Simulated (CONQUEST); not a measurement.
GeSe:

```
CELL_PARAMETERS angstrom
3.82000 0.00000 0.00000
0.00000 4.38000 0.00000
0.00000 0.00000 10.79000
ATOMIC_POSITIONS crystal
Se 0.25000 0.50300 0.14800
Se 0.25000 0.99700 0.64800
Se 0.75000 0.00300 0.35200
Se 0.75000 0.49700 0.85200
Ge 0.25000 0.10600 0.87900
Ge 0.25000 0.39400 0.37900
Ge 0.75000 0.60600 0.62100
Ge 0.75000 0.89400 0.12100
```

- Program: CONQUEST 1.3
- Task: single point
- Functional: PBE
- Potentials or basis: PseudoDojo NC PBE, SZ, grid cutoff 120 Ha
- k mesh: 7 × 6 × 3
- Occupations: fermi-dirac, width 0.05 eV
- Spin: no spin polarisation

On this cell: pressure 14.2 GPa; largest force 1.919 eV/Å; band gap on the k mesh 0.77 eV, direct.

The same run follows on a disturbed copy (atoms moved at random, drawn with an rms of 0.05 Å):

```xyz
8
Lattice="3.8200 0.0000 0.0000 0.0000 4.3800 0.0000 0.0000 0.0000 10.7900" Properties=species:S:1:pos:R:3 pbc="T T T"
Se    0.9832    2.2314    1.5569
Se    0.9536    4.3723    6.9531
Se    2.8297    0.0083    3.7733
Se    2.8505    2.1362    9.1400
Ge    0.9552    0.4960    9.4737
Ge    0.9587    1.7106    4.0780
Ge    2.9050    2.6820    6.6724
Ge    2.8699    3.9022    1.2974
```

Q: What changes?

A: The energy moves by +21.7 meV/atom; pressure 14.7 GPa; largest force 2.301 eV/Å; band gap on the k mesh 0.80 eV, direct.

Forces in eV/Å, atoms in the order of the input:
```
Se  -0.273 -1.401 -0.906
Se   0.269  1.068 -0.885
Se   0.344 -0.984  1.302
Se   0.125  1.557  1.261
Ge  -0.111 -1.499  1.550
Ge  -0.273  1.049  1.428
Ge  -0.298 -1.087 -1.833
Ge   0.199  1.303 -1.887
```

Stress tensor (GPa, compression positive):
```
15.53  0.45  0.03
 0.45 13.45 -0.08
 0.03 -0.08 15.26
```

Caveats: the atomic basis is small; an odd mesh through Γ misses points on the zone boundary, where band edges often lie; the basis of atomic orbitals isn't converged, which shifts pressures, moduli and gaps; forces of over 1 eV/Å show positions far from the minimum, so gaps and moduli don't describe the material at rest (some runs).

Timing: of two timed runs behind this (PBE single point), the shorter took 24 s of wall time and the longer 28 s, on one thread of Intel Xeon 6975P-C (Granite Rapids). Launch command: `Conquest`. The hosts were shared, so the times are rough.
